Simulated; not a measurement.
**HfO2: the effect of functional**

Crystal: HfO2.

```
Hf O
1.0
     0.00000    2.52293    2.52293
     2.52293    0.00000    2.52293
     2.52293    2.52293    0.00000
Hf O
1 2
Cartesian
  0.0000 0.0000 0.0000
  3.7844 3.7844 3.7844
  1.2615 1.2615 1.2615
```

Measurements of this composition are mostly on another form, of space group No. 14.

The cell isn't the ideal one: volume scaled by 0.96.

Alike in all runs:

- Program: an electronic-structure code
- Task: single point
- Potentials or basis: all-electron LAPW, scalar-relativistic
- Cutoff: 354 eV (chosen from the basis error)
- Basis error allowed: 0.002 eV/atom
- k mesh: 9 × 9 × 9
- Occupations: fermi-dirac, width 0.05 eV
- Spin: no spin polarisation

Q: One run gave: gap on the mesh 3.80 eV; pressure -0.3 GPa. Which functional did it use?
A. LDA
B. r2SCAN
C. PBEsol

A: C.

```tsv
functional	gap on the mesh (eV)	pressure (GPa)
LDA	3.71	-7.0
PBEsol	3.80	-0.3
r2SCAN	4.43	2.0
```

Caveats: spin-orbit coupling is left out, which moves the levels of the heavy elements; an odd mesh through Γ misses points on the zone boundary, where band edges often lie.

Wall time of the runs with 3 atoms in the input: PBEsol single point, 7.6 s; LDA single point, 7.7 s; r2SCAN single point, 9.6 s. They ran on 2 threads of Arm Neoverse V2. Each time covers all that its run computed. The hosts were shared, and the program was a development build.
